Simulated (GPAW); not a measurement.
Sb:

```
Sb
1.0
     4.50666    0.00000    0.00000
     2.44723    3.78432    0.00000
     2.44723    1.33179    3.54223
Sb
2
Direct
  0.76651 0.76651 0.76651
  0.23349 0.23349 0.23349
```

```yaml
Program: GPAW 26.7.0
Task: relaxation of cell and atoms
Functional: r2SCAN
Dispersion: D3(BJ)
Potentials_or_basis: GPAW PAW data sets (gpaw-data 1.2.1)
Cutoff: 600 eV
Basis: pw
k_mesh: 5 × 5 × 5
Occupations: fermi-dirac, width 0.05 eV
Spin: no spin polarisation
```

At the start: pressure 0.3 GPa; volume 30.21 Å³/atom.

Q: Where does the relaxation end?

A: Over 5 steps the energy falls by 2.1 meV/atom and the volume is 30.53 Å³/atom (+1.1 %); space group R-3m (No. 166, to 0.05 Å).

Step by step:
```
step  energy change (eV)  largest force (eV/Å)  pressure (GPa)  volume (Å³)
   1              0.0000                0.1419            0.27        60.41
   2             -0.0009                0.1240            0.25        60.48
   3             -0.0041                0.0076            0.08        61.00
   4             -0.0041                0.0050            0.05        61.02
   5             -0.0041                0.0015            0.01        61.06
```

Final structure:
```cif
data_structure
_symmetry_space_group_name_H-M 'P 1'
_symmetry_Int_Tables_number 1
_cell_length_a 4.5090
_cell_length_b 4.5090
_cell_length_c 4.5090
_cell_angle_alpha 57.478
_cell_angle_beta 57.478
_cell_angle_gamma 57.478
_cell_volume 61.06
loop_
_atom_site_label
_atom_site_type_symbol
_atom_site_fract_x
_atom_site_fract_y
_atom_site_fract_z
_atom_site_occupancy
Sb1 Sb 0.76799 0.76799 0.76799 1
Sb2 Sb 0.23201 0.23201 0.23201 1
```

Caveat: the real-space grid changes only in steps as the cell moves; the PAW data sets were made with another functional, which shifts forces and pressure a little.

Run time: the r2SCAN+D3(BJ) cell relaxation behind this (2 atoms in its input) took 7 min (wall time) on one thread of Arm Neoverse V2. The host was shared, so the time is rough.
